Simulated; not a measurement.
Runs of the program on CaSi2. Symmetry: P-3m1, No. 164, trigonal system. Conventional cell: a = 3.850 Å, b = 3.850 Å, c = 5.200 Å, α = 90.00°, β = 90.00°, γ = 120.00°. Around Ca (site symmetry -3m) lie 6 Si at 3.04 Å. Around Si (site symmetry 3m) lie 3 Si at 2.45 Å. Measurements of this composition are mostly on another form, of space group No. 166.

```tsv
task	level	cell	points for each segment of the path	gap on the mesh (eV)	pressure (GPa)	relaxed volume (Å³/atom)	largest force (eV/Å)
band structure	PBE	as given	14	none	(a)	-	0.86
band structure	LDA	as given	14	none	-4.8	-	0.84
relaxation of cell and atoms	PBEsol	relaxed	-	-	0.0	20.81	-
relaxation of cell and atoms	PBE	relaxed	-	-	0.0	21.55	-
relaxation of cell and atoms	LDA	relaxed	-	-	0.0	(b)	-
```

Alike in all rows: potentials or basis built-in PAW; no spin polarisation; k mesh 8 × 8 × 5; cutoff (eV) 420; smearing fermi-dirac 0.05 eV.

Task: Fill in the values left out.

Result: (a) -1.2; (b) 20.14.

Caveats: the PAW data sets come from PBE, with cores solved anew for the run's functional, which leaves a small shift of forces and pressure (some runs); the plane-wave basis is chosen anew once the cell has moved, so the energies of steps on either side of that aren't comparable (some runs).

A gap of «none» marks a metal or a gap under the smearing width.

Wall time of the runs with 3 atoms in the input: LDA band structure, 1.5 s; PBE band structure, 1.5 s; PBE cell relaxation, 3.1 s; LDA cell relaxation, 3.2 s; PBEsol cell relaxation, 3.5 s. They ran on 2 threads of Intel Xeon 6975P-C (Granite Rapids). The times give a sense of scale, and aren't a controlled comparison. The hosts were shared, so the times are rough. The program was a development build.
